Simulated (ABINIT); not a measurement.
PIr2:

```
Ir P
1.0
     0.00000    2.76750    2.76750
     2.76750    0.00000    2.76750
     2.76750    2.76750    0.00000
Ir P
2 1
Direct
  0.75000 0.75000 0.75000
  0.25000 0.25000 0.25000
  0.00000 0.00000 0.00000
```

Base run:

| Property | Result |
| --- | --- |
| Program | ABINIT 10.8.3 (patched build) |
| Functional | HCTH407 |
| Potentials or basis | JTH PAW PBE v2.0 |
| Cutoff | 544 eV |
| k mesh | 8 × 8 × 8 |
| Occupations | fermi-dirac, width 0.05 eV |
| Spin | no spin polarisation |

Its results: band gap on the k mesh none (metal or under the smearing width); pressure -5.7 GPa.

Problem. The run is repeated on the same cell with these changes: functional from HCTH407 to RPBE. What comes out?

Solution. Band gap on the k mesh none (metal or under the smearing width); pressure 11.4 GPa.

Caveats: the PAW data sets were made with another functional, which shifts forces and pressure a little; spin-orbit coupling is left out, which moves the levels of the heavy elements.

Wall times with 3 atoms in the input: RPBE band structure, 75 s; HCTH407 band structure, 87 s. They ran on one thread of AMD EPYC 9R14 (Zen 4). Launch command: `abinit run.abi > log 2>&1`. This isn't a like-for-like benchmark. The hosts were shared, so the times are rough.
